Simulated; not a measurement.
AlRh under changes of volume

One of the cells (13.196 Å³/atom); the others are scaled copies at fixed shape and fractional positions:

```
CELL_PARAMETERS angstrom
2.97732 0.00000 0.00000
0.00000 2.97732 0.00000
0.00000 0.00000 2.97732
ATOMIC_POSITIONS crystal
Rh 0.50000 0.50000 0.50000
Al 0.00000 0.00000 0.00000
```

The cell comes from a database or a generator and needn't be the stable form of this composition.

```yaml
Program: an electronic-structure code
Functional: PBEsol
Potentials_or_basis: built-in PAW earlier set
Cutoff: "900 eV (not typed: the program's choice for these potentials)"
k_mesh: 9 × 9 × 9
Occupations: fermi-dirac, width 0.05 eV
Spin: no spin polarisation
```

```tsv
volume (Å³/atom)	energy over the lowest point (meV/atom)	pressure (GPa)
12.404	?	?
12.668	10.67	8.1
12.932	1.52	3.2
13.196	0.00	-1.2
13.460	5.30	-5.1
13.724	16.71	-8.6
13.988	33.58	-11.8
```

Question: What does the run at 12.404 Å³/atom give?

Answer: Energy over the lowest point 28.34 meV/atom; pressure 13.5 GPa.

Worked out: A Birch-Murnaghan fit of order 3 (a polynomial in V^(-2/3)) to the other rows has its minimum at 13.12 Å³/atom with B0 = V·E''(V) = 212 GPa and B' = 4.5. It gives 28.35 meV/atom at 12.404 Å³/atom, against the run's 28.34, and -dE/dV = 13.5 GPa, against 13.5.

Energies are extrapolated to zero smearing.

Caveats: the PAW data sets come from PBE, with cores solved anew for the run's functional, which leaves a small shift of forces and pressure.

Time and hardware: 7 timed runs behind this (PBEsol single point; inputs of 2 atoms) needed 1.8 to 3 s of wall time each (median 2.3 s), on 2 threads of AMD EPYC 7R43 (Zen 3). Launch command: `dft run input.yaml --threads 2 --pin off --max-ram 5632MiB --backend cpu --events-out ev --progress --plain --runs-dir out`. The hosts were shared, and the program was a development build.
